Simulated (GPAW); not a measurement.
# TiO (Pm-3m) in GPAW: settings compared

One crystal, TiO, is run at these levels: PBEsol+D3(BJ), PBEsol+D3(BJ)+ATM, PBEsol+D4; tasks: relaxation of cell and atoms.

All numbers are computed with GPAW 26.7.0; they aren't measurements. Logs are shortened: lines on timing, memory, paths and dates and some standing lists are left out, and cuts for length are marked. The log counts tension as positive stress, the text compression.

## 1. The crystal as given

It takes space group Pm-3m (No. 221, cubic). The conventional cell has a = 4.087 Å, b = 4.087 Å, c = 4.087 Å, α = 90.00°, β = 90.00°, γ = 90.00°. Around Ti (site symmetry 4/mmm) lie 4 O at 2.04 Å. O (site symmetry 4/mmm) has 4 Ti at 2.04 Å as nearest neighbours.

The cell comes from a database or a generator and needn't be the stable form of this composition.

## 2. Relaxation of cell and atoms, PBEsol+D3(BJ)

File run.py:

```python
from ase import Atoms
from ase.calculators.mixing import SumCalculator
from ase.filters import FrechetCellFilter
from ase.io import write
from ase.optimize import BFGS
from dftd3.ase import DFTD3
from gpaw import GPAW, PW, setup_paths

setup_paths.insert(0, '.')

atoms = Atoms(['Ti', 'Ti', 'Ti', 'O', 'O', 'O'],
              cell=[[4.086668, 0.0, 0.0],
                    [0.0, 4.086668, 0.0],
                    [0.0, 0.0, 4.086668]],
              scaled_positions=[[0.5, 0.0, 0.5],
                                [0.0, 0.5, 0.5],
                                [0.5, 0.5, 0.0],
                                [0.0, 0.0, 0.5],
                                [0.5, 0.0, 0.0],
                                [0.0, 0.5, 0.0]],
              pbc=True)

calc = GPAW(mode=PW(800),
            xc='PBEsol',
            kpts={'size': (6, 6, 6), 'gamma': True},
            occupations={'name': 'fermi-dirac', 'width': 0.05},
            nbands=49,
            convergence={'density': 1e-05, 'forces': 0.0001},
            maxiter=150,
            txt='gpaw.txt')
atoms.calc = SumCalculator([calc, DFTD3(method='pbesol', damping='d3bj')])
opt = BFGS(FrechetCellFilter(atoms), trajectory='relax.traj', logfile='-')
done = opt.run(fmax=0.02, steps=60)
calc.write('gs.gpw')
write('result.traj', atoms)
print('Converged:', done)
print('Cell:', atoms.cell.cellpar().round(4))
print('Volume:', round(atoms.get_volume(), 4))
print(atoms.get_scaled_positions().round(5))
```

Potentials or basis: PAW data sets generated in the run's folder for this functional, pw.

On the command line:

```bash
$ gpaw-setup -f PBEsol O Ti
$ OMP_NUM_THREADS=1 python run.py
```

gpaw.txt:

```text
__  _  _
 | _ |_)|_||  |
 |__||  | ||/\| - 26.7.0

Input parameters:
  mode=PW(ecut=800.0),
  convergence={'density': 1e-05, 'forces': 0.0001},
  kpts=MonkhorstPack(size=(6, 6, 6), gamma=True),
  maxiter=150,
  nbands=49,
  occupations=Occupations(name='fermi-dirac', width=0.05),
  xc=XC(name='PBEsol')

Diagonalizing LCAO Hamiltonian
Converting LCAO to pw mode
    .---------.
   /|         |
  / |         |
 *  |         |
 | Ti         |
 |  .---------.
 O O  Tii    /
 |/         /
 *----O----*

Atoms  # Å, Bohr magnetons
|   | symbol |        x |        y |        z |    initial magnetic moments |
|---|--------|----------|----------|----------|-----------------------------|
| 0 |     Ti | 2.043334 | 0.000000 | 2.043334 | ( 0.0000,  0.0000,  0.0000) |
| 1 |     Ti | 0.000000 | 2.043334 | 2.043334 | ( 0.0000,  0.0000,  0.0000) |
| 2 |     Ti | 2.043334 | 2.043334 | 0.000000 | ( 0.0000,  0.0000,  0.0000) |
| 3 |      O | 0.000000 | 0.000000 | 2.043334 | ( 0.0000,  0.0000,  0.0000) |
| 4 |      O | 2.043334 | 0.000000 | 0.000000 | ( 0.0000,  0.0000,  0.0000) |
| 5 |      O | 0.000000 | 2.043334 | 0.000000 | ( 0.0000,  0.0000,  0.0000) |

Unit cell  # Å
| periodic |        x |        y |        z |  lengths |    angles |
|----------|----------|----------|----------|----------|-----------|
|      yes | 4.086668 | 0.000000 | 0.000000 | 4.086668 | 90.000000 |
|      yes | 0.000000 | 4.086668 | 0.000000 | 4.086668 | 90.000000 |
|      yes | 0.000000 | 0.000000 | 4.086668 | 4.086668 | 90.000000 |

Number of symmetries: 48
Symmetry operations  # r_c * U_cc + t_c -> r_c
|    | kind |            matrix            |
|----|------|------------------------------|
|  0 |  E   |  1, 0, 0,  0, 1, 0,  0, 0, 1 |
|  1 |  σ   |  1, 0, 0,  0, 1, 0,  0, 0,-1 |
|  2 |  σ   |  1, 0, 0,  0, 0, 1,  0, 1, 0 |
|  3 |  C4  |  1, 0, 0,  0, 0, 1,  0,-1, 0 |
|  4 |  C4  |  1, 0, 0,  0, 0,-1,  0, 1, 0 |
|  5 |  σ   |  1, 0, 0,  0, 0,-1,  0,-1, 0 |
|  6 |  σ   |  1, 0, 0,  0,-1, 0,  0, 0, 1 |
|  7 |  C2  |  1, 0, 0,  0,-1, 0,  0, 0,-1 |
|  8 |  σ   |  0, 1, 0,  1, 0, 0,  0, 0, 1 |
|  9 |  C2  |  0, 1, 0,  1, 0, 0,  0, 0,-1 |
| 10 |  C3  |  0, 1, 0,  0, 0, 1,  1, 0, 0 |
| 11 |  S6  |  0, 1, 0,  0, 0, 1, -1, 0, 0 |
| 12 |  S6  |  0, 1, 0,  0, 0,-1,  1, 0, 0 |
| 13 |  C3  |  0, 1, 0,  0, 0,-1, -1, 0, 0 |
[... 229 lines left out ...]
Stress tensor  # eV/Ang^3
|        x |        y |        z |
|----------|----------|----------|
| 0.043852 | 0.000000 | 0.000000 |
| 0.000000 | 0.043852 | 0.000000 |
| 0.000000 | 0.000000 | 0.043852 |

Forces  # eV/Ang
|        x |       y |       z |
|----------|---------|---------|
|  0.00000 | 0.00000 | 0.00000 |  # Ti   0
|  0.00000 | 0.00000 | 0.00000 |  # Ti   1
|  0.00000 | 0.00000 | 0.00000 |  # Ti   2
|  0.00000 | 0.00000 | 0.00000 |  # O    3
| -0.00000 | 0.00000 | 0.00000 |  # O    4
|  0.00000 | 0.00000 | 0.00000 |  # O    5

Interpolating wave functions to new cell

         Ti
       O    Ti
         O    Ti
            O

Atoms  # Å, Bohr magnetons
|   | symbol |         x |         y |         z |    initial magnetic moments |
|---|--------|-----------|-----------|-----------|-----------------------------|
| 0 |     Ti |  2.039323 | -0.000000 |  2.039323 | ( 0.0000,  0.0000,  0.0000) |
| 1 |     Ti | -0.000000 |  2.039323 |  2.039323 | ( 0.0000,  0.0000,  0.0000) |
| 2 |     Ti |  2.039323 |  2.039323 | -0.000000 | ( 0.0000,  0.0000,  0.0000) |
| 3 |      O |  0.000000 |  0.000000 |  2.039323 | ( 0.0000,  0.0000,  0.0000) |
| 4 |      O |  2.039323 | -0.000000 | -0.000000 | ( 0.0000,  0.0000,  0.0000) |
| 5 |      O | -0.000000 |  2.039323 |  0.000000 | ( 0.0000,  0.0000,  0.0000) |

Unit cell  # Å
| periodic |         x |        y |         z |  lengths |    angles |
|----------|-----------|----------|-----------|----------|-----------|
|      yes |  4.078645 | 0.000000 | -0.000000 | 4.078645 | 90.000000 |
|      yes |  0.000000 | 4.078645 |  0.000000 | 4.078645 | 90.000000 |
|      yes | -0.000000 | 0.000000 |  4.078645 | 4.078645 | 90.000000 |

Number of symmetries: 48
Symmetry operations  # r_c * U_cc + t_c -> r_c
|    | kind |            matrix            |
|----|------|------------------------------|
|  0 |  E   |  1, 0, 0,  0, 1, 0,  0, 0, 1 |
|  1 |  σ   |  1, 0, 0,  0, 1, 0,  0, 0,-1 |
|  2 |  σ   |  1, 0, 0,  0, 0, 1,  0, 1, 0 |
|  3 |  C4  |  1, 0, 0,  0, 0, 1,  0,-1, 0 |
|  4 |  C4  |  1, 0, 0,  0, 0,-1,  0, 1, 0 |
|  5 |  σ   |  1, 0, 0,  0, 0,-1,  0,-1, 0 |
|  6 |  σ   |  1, 0, 0,  0,-1, 0,  0, 0, 1 |
|  7 |  C2  |  1, 0, 0,  0,-1, 0,  0, 0,-1 |
|  8 |  σ   |  0, 1, 0,  1, 0, 0,  0, 0, 1 |
|  9 |  C2  |  0, 1, 0,  1, 0, 0,  0, 0,-1 |
| 10 |  C3  |  0, 1, 0,  0, 0, 1,  1, 0, 0 |
| 11 |  S6  |  0, 1, 0,  0, 0, 1, -1, 0, 0 |
| 12 |  S6  |  0, 1, 0,  0, 0,-1,  1, 0, 0 |
| 13 |  C3  |  0, 1, 0,  0, 0,-1, -1, 0, 0 |
[... 245 lines left out ...]
         Ti
       O    Ti
         O    Ti
            O

Atoms  # Å, Bohr magnetons
|   | symbol |         x |         y |        z |    initial magnetic moments |
|---|--------|-----------|-----------|----------|-----------------------------|
| 0 |     Ti |  2.003890 |  0.000000 | 2.003890 | ( 0.0000,  0.0000,  0.0000) |
| 1 |     Ti | -0.000000 |  2.003890 | 2.003890 | ( 0.0000,  0.0000,  0.0000) |
| 2 |     Ti |  2.003890 |  2.003890 | 0.000000 | ( 0.0000,  0.0000,  0.0000) |
| 3 |      O | -0.000000 |  0.000000 | 2.003890 | ( 0.0000,  0.0000,  0.0000) |
| 4 |      O |  2.003890 | -0.000000 | 0.000000 | ( 0.0000,  0.0000,  0.0000) |
| 5 |      O |  0.000000 |  2.003890 | 0.000000 | ( 0.0000,  0.0000,  0.0000) |

Unit cell  # Å
| periodic |         x |        y |         z |  lengths |    angles |
|----------|-----------|----------|-----------|----------|-----------|
|      yes |  4.007780 | 0.000000 | -0.000000 | 4.007780 | 90.000000 |
|      yes | -0.000000 | 4.007780 |  0.000000 | 4.007780 | 90.000000 |
|      yes |  0.000000 | 0.000000 |  4.007780 | 4.007780 | 90.000000 |

Number of symmetries: 48
Symmetry operations  # r_c * U_cc + t_c -> r_c
|    | kind |            matrix            |
|----|------|------------------------------|
|  0 |  E   |  1, 0, 0,  0, 1, 0,  0, 0, 1 |
|  1 |  σ   |  1, 0, 0,  0, 1, 0,  0, 0,-1 |
|  2 |  σ   |  1, 0, 0,  0, 0, 1,  0, 1, 0 |
|  3 |  C4  |  1, 0, 0,  0, 0, 1,  0,-1, 0 |
|  4 |  C4  |  1, 0, 0,  0, 0,-1,  0, 1, 0 |
|  5 |  σ   |  1, 0, 0,  0, 0,-1,  0,-1, 0 |
|  6 |  σ   |  1, 0, 0,  0,-1, 0,  0, 0, 1 |
|  7 |  C2  |  1, 0, 0,  0,-1, 0,  0, 0,-1 |
|  8 |  σ   |  0, 1, 0,  1, 0, 0,  0, 0, 1 |
|  9 |  C2  |  0, 1, 0,  1, 0, 0,  0, 0,-1 |
| 10 |  C3  |  0, 1, 0,  0, 0, 1,  1, 0, 0 |
| 11 |  S6  |  0, 1, 0,  0, 0, 1, -1, 0, 0 |
| 12 |  S6  |  0, 1, 0,  0, 0,-1,  1, 0, 0 |
| 13 |  C3  |  0, 1, 0,  0, 0,-1, -1, 0, 0 |
[... 220 lines left out ...]
|         34 |        12.978 |     0.000 |
|         35 |        12.978 |     0.000 |
|        ... |               |           |
|         48 |        27.245 |     0.000 |

No gap
No difference between direct/indirect transitions

Stress tensor  # eV/Ang^3
|         x |         y |         z |
|-----------|-----------|-----------|
| -0.037170 | -0.000000 |  0.000000 |
| -0.000000 | -0.037170 |  0.000000 |
|  0.000000 |  0.000000 | -0.037170 |

Forces  # eV/Ang
|       x |        y |        z |
|---------|----------|----------|
| 0.00000 |  0.00000 | -0.00000 |  # Ti   0
| 0.00000 |  0.00000 |  0.00000 |  # Ti   1
| 0.00000 | -0.00000 |  0.00000 |  # Ti   2
| 0.00000 |  0.00000 | -0.00000 |  # O    3
| 0.00000 | -0.00000 |  0.00000 |  # O    4
| 0.00000 |  0.00000 |  0.00000 |  # O    5

Interpolating wave functions to new cell

         Ti
       O    Ti
         O    Ti
            O

Atoms  # Å, Bohr magnetons
|   | symbol |         x |         y |        z |    initial magnetic moments |
|---|--------|-----------|-----------|----------|-----------------------------|
| 0 |     Ti |  2.006253 |  0.000000 | 2.006253 | ( 0.0000,  0.0000,  0.0000) |
| 1 |     Ti |  0.000000 |  2.006253 | 2.006253 | ( 0.0000,  0.0000,  0.0000) |
| 2 |     Ti |  2.006253 |  2.006253 | 0.000000 | ( 0.0000,  0.0000,  0.0000) |
| 3 |      O | -0.000000 |  0.000000 | 2.006253 | ( 0.0000,  0.0000,  0.0000) |
| 4 |      O |  2.006253 | -0.000000 | 0.000000 | ( 0.0000,  0.0000,  0.0000) |
| 5 |      O |  0.000000 |  2.006253 | 0.000000 | ( 0.0000,  0.0000,  0.0000) |

Unit cell  # Å
| periodic |         x |         y |         z |  lengths |    angles |
|----------|-----------|-----------|-----------|----------|-----------|
|      yes |  4.012505 | -0.000000 | -0.000000 | 4.012505 | 90.000000 |
|      yes | -0.000000 |  4.012505 |  0.000000 | 4.012505 | 90.000000 |
|      yes |  0.000000 |  0.000000 |  4.012505 | 4.012505 | 90.000000 |

Number of symmetries: 48
Symmetry operations  # r_c * U_cc + t_c -> r_c
|    | kind |            matrix            |
|----|------|------------------------------|
|  0 |  E   |  1, 0, 0,  0, 1, 0,  0, 0, 1 |
|  1 |  σ   |  1, 0, 0,  0, 1, 0,  0, 0,-1 |
|  2 |  σ   |  1, 0, 0,  0, 0, 1,  0, 1, 0 |
|  3 |  C4  |  1, 0, 0,  0, 0, 1,  0,-1, 0 |
|  4 |  C4  |  1, 0, 0,  0, 0,-1,  0, 1, 0 |
|  5 |  σ   |  1, 0, 0,  0, 0,-1,  0,-1, 0 |
|  6 |  σ   |  1, 0, 0,  0,-1, 0,  0, 0, 1 |
|  7 |  C2  |  1, 0, 0,  0,-1, 0,  0, 0,-1 |
|  8 |  σ   |  0, 1, 0,  1, 0, 0,  0, 0, 1 |
|  9 |  C2  |  0, 1, 0,  1, 0, 0,  0, 0,-1 |
| 10 |  C3  |  0, 1, 0,  0, 0, 1,  1, 0, 0 |
| 11 |  S6  |  0, 1, 0,  0, 0, 1, -1, 0, 0 |
| 12 |  S6  |  0, 1, 0,  0, 0,-1,  1, 0, 0 |
| 13 |  C3  |  0, 1, 0,  0, 0,-1, -1, 0, 0 |
[... 218 lines left out ...]
|         34 |        12.909 |     0.000 |
|         35 |        12.909 |     0.000 |
|        ... |               |           |
|         48 |        27.161 |     0.000 |

No gap
No difference between direct/indirect transitions

Stress tensor  # eV/Ang^3
|         x |         y |         z |
|-----------|-----------|-----------|
| -0.031669 |  0.000000 | -0.000000 |
|  0.000000 | -0.031669 |  0.000000 |
| -0.000000 |  0.000000 | -0.031669 |

Forces  # eV/Ang
|        x |        y |       z |
|----------|----------|---------|
|  0.00000 |  0.00000 | 0.00000 |  # Ti   0
|  0.00000 | -0.00000 | 0.00000 |  # Ti   1
| -0.00000 |  0.00000 | 0.00000 |  # Ti   2
| -0.00000 |  0.00000 | 0.00000 |  # O    3
|  0.00000 | -0.00000 | 0.00000 |  # O    4
|  0.00000 | -0.00000 | 0.00000 |  # O    5

# Writing to gs.gpw (mode='')
```

It took 3.2 min on 1 thread of Arm Neoverse V2, shared host; peak memory 0.36 GiB.

What came out:

- Free energy: -55.2092 eV
- Relaxed volume: 10.77 Å³/atom
- Relaxed cell: a = 4.013 Å, b = 4.013 Å, c = 4.013 Å, α = 90.00°, β = 90.00°, γ = 90.00°
- Space group after relaxing (to 0.05 Å): Pm-3m (No. 221)
- Energy gained by relaxing: 21.9 meV/atom
- Ionic steps: 4
- Pressure after relaxing: 0.0 GPa
- Band gap on the k mesh: none (metal or under the smearing width)
- Dispersion energy per atom: -0.343 eV

The path:
| step | energy change (eV) | largest force (eV/Å) | pressure (GPa) | volume (Å³) |
| --- | --- | --- | --- | --- |
| 1 | 0.0000 | 0.0000 | -11.62 | 68.25 |
| 2 | -0.0268 | 0.0000 | -10.51 | 67.85 |
| 3 | -0.1303 | 0.0000 | 0.80 | 64.37 |
| 4 | -0.1311 | 0.0000 | -0.05 | 64.60 |

Final structure:
```yaml
crystal:
  lattice:
    - [4.01251, 0.00000, 0.00000]
    - [0.00000, 4.01251, 0.00000]
    - [0.00000, 0.00000, 4.01251]
  atoms:
    - { symbol: Ti, position: [0.50000, 0.00000, 0.50000] }
    - { symbol: Ti, position: [0.00000, 0.50000, 0.50000] }
    - { symbol: Ti, position: [0.50000, 0.50000, 0.00000] }
    - { symbol: O, position: [0.00000, 0.00000, 0.50000] }
    - { symbol: O, position: [0.50000, 0.00000, 0.00000] }
    - { symbol: O, position: [0.00000, 0.50000, 0.00000] }
```

Levels at points of the mesh, in eV from the Fermi level:
| k point | band 24 | band 25 | band 26 | band 27 | band 28 | band 29 | band 30 | band 31 |
| --- | --- | --- | --- | --- | --- | --- | --- | --- |
| (0.00, 0.00, 0.00) | -3.08 | -3.08 | -1.62 | -1.62 | -1.62 | 1.41 | 1.41 | 1.41 |
| (0.50, 0.00, 0.00) | -3.77 | -2.70 | -1.19 | 0.43 | 0.43 | 0.77 | 1.42 | 1.67 |
| (0.50, 0.50, 0.00) | -2.61 | -1.35 | -0.79 | 0.01 | 0.01 | 2.02 | 2.07 | 2.13 |
| (0.50, 0.50, 0.50) | -3.06 | -0.67 | -0.67 | -0.67 | 0.63 | 2.85 | 2.85 | 2.85 |

Caveat: the real-space grid changes only in steps as the cell moves; semilocal functionals often make such compounds metallic where correlation or magnetic order opens a gap, which also shifts bond lengths; pairwise dispersion overbinds metals, which lowers pressure and volume.

## 3. Relaxation of cell and atoms, PBEsol+D3(BJ)+ATM

run.py: that of step 2 with these lines changed.

```diff
@@ -30,3 +30,3 @@
             txt='gpaw.txt')
-atoms.calc = SumCalculator([calc, DFTD3(method='pbesol', damping='d3bj')])
+atoms.calc = SumCalculator([calc, DFTD3(damping='d3bj', params_tweaks=dict(method='pbesol', atm=True))])
 opt = BFGS(FrechetCellFilter(atoms), trajectory='relax.traj', logfile='-')
```

Potentials or basis: PAW data sets generated in the run's folder for this functional, pw.

On the command line:

```bash
$ gpaw-setup -f PBEsol O Ti
$ OMP_NUM_THREADS=1 python run.py
```

gpaw.txt:

```text
__  _  _
 | _ |_)|_||  |
 |__||  | ||/\| - 26.7.0

Input parameters:
  mode=PW(ecut=800.0),
  convergence={'density': 1e-05, 'forces': 0.0001},
  kpts=MonkhorstPack(size=(6, 6, 6), gamma=True),
  maxiter=150,
  nbands=49,
  occupations=Occupations(name='fermi-dirac', width=0.05),
  xc=XC(name='PBEsol')

Diagonalizing LCAO Hamiltonian
Converting LCAO to pw mode
    .---------.
   /|         |
  / |         |
 *  |         |
 | Ti         |
 |  .---------.
 O O  Tii    /
 |/         /
 *----O----*

Atoms  # Å, Bohr magnetons
|   | symbol |        x |        y |        z |    initial magnetic moments |
|---|--------|----------|----------|----------|-----------------------------|
| 0 |     Ti | 2.043334 | 0.000000 | 2.043334 | ( 0.0000,  0.0000,  0.0000) |
| 1 |     Ti | 0.000000 | 2.043334 | 2.043334 | ( 0.0000,  0.0000,  0.0000) |
| 2 |     Ti | 2.043334 | 2.043334 | 0.000000 | ( 0.0000,  0.0000,  0.0000) |
| 3 |      O | 0.000000 | 0.000000 | 2.043334 | ( 0.0000,  0.0000,  0.0000) |
| 4 |      O | 2.043334 | 0.000000 | 0.000000 | ( 0.0000,  0.0000,  0.0000) |
| 5 |      O | 0.000000 | 2.043334 | 0.000000 | ( 0.0000,  0.0000,  0.0000) |

Unit cell  # Å
| periodic |        x |        y |        z |  lengths |    angles |
|----------|----------|----------|----------|----------|-----------|
|      yes | 4.086668 | 0.000000 | 0.000000 | 4.086668 | 90.000000 |
|      yes | 0.000000 | 4.086668 | 0.000000 | 4.086668 | 90.000000 |
|      yes | 0.000000 | 0.000000 | 4.086668 | 4.086668 | 90.000000 |

Number of symmetries: 48
[... 835 lines left out ...]
Interpolating wave functions to new cell

         Ti
       O    Ti
         O    Ti
            O

Atoms  # Å, Bohr magnetons
|   | symbol |         x |        y |        z |    initial magnetic moments |
|---|--------|-----------|----------|----------|-----------------------------|
| 0 |     Ti |  2.008948 | 0.000000 | 2.008948 | ( 0.0000,  0.0000,  0.0000) |
| 1 |     Ti |  0.000000 | 2.008948 | 2.008948 | ( 0.0000,  0.0000,  0.0000) |
| 2 |     Ti |  2.008948 | 2.008948 | 0.000000 | ( 0.0000,  0.0000,  0.0000) |
| 3 |      O |  0.000000 | 0.000000 | 2.008948 | ( 0.0000,  0.0000,  0.0000) |
| 4 |      O |  2.008948 | 0.000000 | 0.000000 | ( 0.0000,  0.0000,  0.0000) |
| 5 |      O | -0.000000 | 2.008948 | 0.000000 | ( 0.0000,  0.0000,  0.0000) |

Unit cell  # Å
| periodic |         x |         y |        z |  lengths |    angles |
|----------|-----------|-----------|----------|----------|-----------|
|      yes |  4.017895 | -0.000000 | 0.000000 | 4.017895 | 90.000000 |
|      yes | -0.000000 |  4.017895 | 0.000000 | 4.017895 | 90.000000 |
|      yes | -0.000000 |  0.000000 | 4.017895 | 4.017895 | 90.000000 |

Number of symmetries: 48
Symmetry operations  # r_c * U_cc + t_c -> r_c
|    | kind |            matrix            |
|----|------|------------------------------|
|  0 |  E   |  1, 0, 0,  0, 1, 0,  0, 0, 1 |
|  1 |  σ   |  1, 0, 0,  0, 1, 0,  0, 0,-1 |
|  2 |  σ   |  1, 0, 0,  0, 0, 1,  0, 1, 0 |
|  3 |  C4  |  1, 0, 0,  0, 0, 1,  0,-1, 0 |
|  4 |  C4  |  1, 0, 0,  0, 0,-1,  0, 1, 0 |
|  5 |  σ   |  1, 0, 0,  0, 0,-1,  0,-1, 0 |
|  6 |  σ   |  1, 0, 0,  0,-1, 0,  0, 0, 1 |
|  7 |  C2  |  1, 0, 0,  0,-1, 0,  0, 0,-1 |
|  8 |  σ   |  0, 1, 0,  1, 0, 0,  0, 0, 1 |
[... 228 lines left out ...]
No gap
No difference between direct/indirect transitions

Stress tensor  # eV/Ang^3
|         x |         y |         z |
|-----------|-----------|-----------|
| -0.025528 |  0.000000 |  0.000000 |
|  0.000000 | -0.025528 |  0.000000 |
|  0.000000 |  0.000000 | -0.025528 |

Forces  # eV/Ang
|        x |        y |        z |
|----------|----------|----------|
|  0.00000 |  0.00000 |  0.00000 |  # Ti   0
| -0.00000 | -0.00000 |  0.00000 |  # Ti   1
|  0.00000 |  0.00000 | -0.00000 |  # Ti   2
| -0.00000 |  0.00000 | -0.00000 |  # O    3
| -0.00000 |  0.00000 |  0.00000 |  # O    4
| -0.00000 | -0.00000 |  0.00000 |  # O    5

# Writing to gs.gpw (mode='')
```

Wall time 3.3 min (1 thread of Arm Neoverse V2, shared host); peak memory 0.36 GiB.

Results:

```
Free energy                            : -55.0149 eV
Relaxed volume                         : 10.81 Å³/atom
Relaxed cell                           : a = 4.018 Å, b = 4.018 Å, c = 4.018 Å, α = 90.00°, β = 90.00°, γ = 90.00°
Space group after relaxing (to 0.05 Å) : Pm-3m (No. 221)
Energy gained by relaxing              : 18.7 meV/atom
Ionic steps                            : 4
Pressure after relaxing                : 0.0 GPa
Band gap on the k mesh                 : none (metal or under the smearing width)
Dispersion energy per atom             : -0.310 eV
```

Step by step:
```
step  energy change (eV)  largest force (eV/Å)  pressure (GPa)  volume (Å³)
   1              0.0000                0.0000          -10.80        68.25
   2             -0.0231                0.0000           -9.75        67.88
   3             -0.1111                0.0000            0.66        64.67
   4             -0.1121                0.0000           -0.03        64.86
```

Final structure:
```
Ti O
1.0
     4.01790    0.00000    0.00000
     0.00000    4.01790    0.00000
     0.00000    0.00000    4.01790
Ti O
3 3
Cartesian
  2.0089 0.0000 2.0089
  0.0000 2.0089 2.0089
  2.0089 2.0089 0.0000
  0.0000 0.0000 2.0089
  2.0089 0.0000 0.0000
  0.0000 2.0089 0.0000
```

Levels at points of the mesh, in eV from the Fermi level:
```tsv
k point	band 24	band 25	band 26	band 27	band 28	band 29	band 30	band 31
(0.00, 0.00, 0.00)	-3.07	-3.07	-1.61	-1.61	-1.61	1.40	1.40	1.40
(0.50, 0.00, 0.00)	-3.76	-2.70	-1.18	0.43	0.43	0.77	1.41	1.66
(0.50, 0.50, 0.00)	-2.60	-1.34	-0.79	0.01	0.01	2.01	2.06	2.12
(0.50, 0.50, 0.50)	-3.05	-0.67	-0.67	-0.67	0.62	2.83	2.83	2.83
```

Caveat: the real-space grid changes only in steps as the cell moves; semilocal functionals often make such compounds metallic where correlation or magnetic order opens a gap, which also shifts bond lengths; pairwise dispersion overbinds metals, which lowers pressure and volume.

[end of part 1 of 2]
